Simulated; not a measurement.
**Random displacements in ZnSe**

The calculation used DFT PBE, scalar-relativistic, plane waves, PAW. The runs took a 420 eV cutoff, a Γ-centred 6×6×6 mesh and Gaussian smearing (0.05 eV). No spin polarisation. Energies are free energies at this smearing, counted from the undisturbed cell; pressure is positive in compression.

The undisturbed cell (relaxed at this level):

```
Zn Se
1.0
     5.73184    0.00000    0.00000
     0.00000   -5.73184    0.00000
     0.00000    0.00000   -5.73184
Zn Se
4 4
Direct
  0.00000 0.00000 0.00000
  0.50000 0.50000 0.00000
  0.50000 0.00000 0.50000
  0.00000 0.50000 0.50000
  0.75000 0.75000 0.75000
  0.25000 0.25000 0.75000
  0.25000 0.75000 0.25000
  0.75000 0.25000 0.25000
```

The atoms are displaced (Å, in the unstrained cell):

```tsv
atom	ux	uy	uz
Zn1	-0.401	-0.096	0.114
Zn2	0.378	0.010	-0.185
Zn3	0.306	-0.673	-0.052
Zn4	-0.129	0.187	-0.197
Se5	-0.114	0.131	0.511
Se6	-0.478	0.410	-0.271
Se7	0.210	-0.130	0.633
Se8	0.229	0.160	-0.552
```

The cell is not strained.

What are the energy change, the stress and the forces?

ΔE = 1322.9 meV/atom; stress (xx, yy, zz, yz, xz, xy; compression positive) (26.15, 13.33, 13.58, -4.77, 13.85, -12.61) GPa; gap on the mesh 0.12 eV.
| atom | Fx (eV/Å) | Fy | Fz |
| --- | --- | --- | --- |
| Zn1 | -4.96 | 4.83 | -3.83 |
| Zn2 | -0.22 | -0.04 | 0.42 |
| Zn3 | -16.14 | 7.70 | -10.29 |
| Zn4 | 4.52 | -2.11 | -1.64 |
| Se5 | -1.80 | -1.38 | -2.45 |
| Se6 | 7.15 | -5.24 | 5.17 |
| Se7 | -0.42 | 0.20 | -1.73 |
| Se8 | 11.87 | -3.95 | 14.35 |

Cost: 1 run of about 0.79 core-minutes, on AMD EPYC 9R45 (Zen 5) (shared hosts).